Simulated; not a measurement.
A relaxed cell of TiRu is given with its symmetry left out. It was relaxed at this level from a cell as deposited in COD.

All numbers below come from DFT PBE, scalar-relativistic, plane waves, PAW. Cutoff 420 eV, Γ-centred mesh, Gaussian smearing, no spin polarisation.

```xyz
2
Lattice="3.0813 0.0000 0.0000 0.0000 3.0813 0.0000 0.0000 0.0000 3.0813" Properties=species:S:1:pos:R:3 pbc="T T T"
Ti    1.5406    1.5406    1.5406
Ru    0.0000    0.0000    0.0000
```

Energies over the elements count from the elements' standard structures at the same level, with no fitted energy shifts.

Task: Find its symmetry and describe it.

Result: Pm-3m (No. 221), the caesium chloride type. Conventional cell: a = 3.081 Å. Around Ti lie 8 Ru at 2.67 Å and 6 Ti at 3.08 Å; around Ru lie 8 Ti at 2.67 Å and 6 Ru at 3.08 Å.

Task: What is its formation energy per atom?

Result: −0.75 eV/atom. It lies below the elements, which doesn't yet make it stable against other compounds or structures.

Task: Is it a metal?

Result: Yes, bands cross the Fermi level on the 18×18×18 mesh.

The last run used an 18×18×18 mesh for its 2-atom cell and Gaussian smearing of 0.10 eV. A later test with randomly moved atoms came back to the same energy, though modes that don't fit the test's cell weren't probed.

Wall-clock times with 2 atoms in the input, where recorded: PBE single point (2 runs), 2.2 to 4.8 s each; PBE cell relaxation, 52 s. They ran on one thread of AMD EPYC (Zen 3). The times give a sense of scale, and aren't a controlled comparison. The hosts were shared with other jobs. The program was a development build.
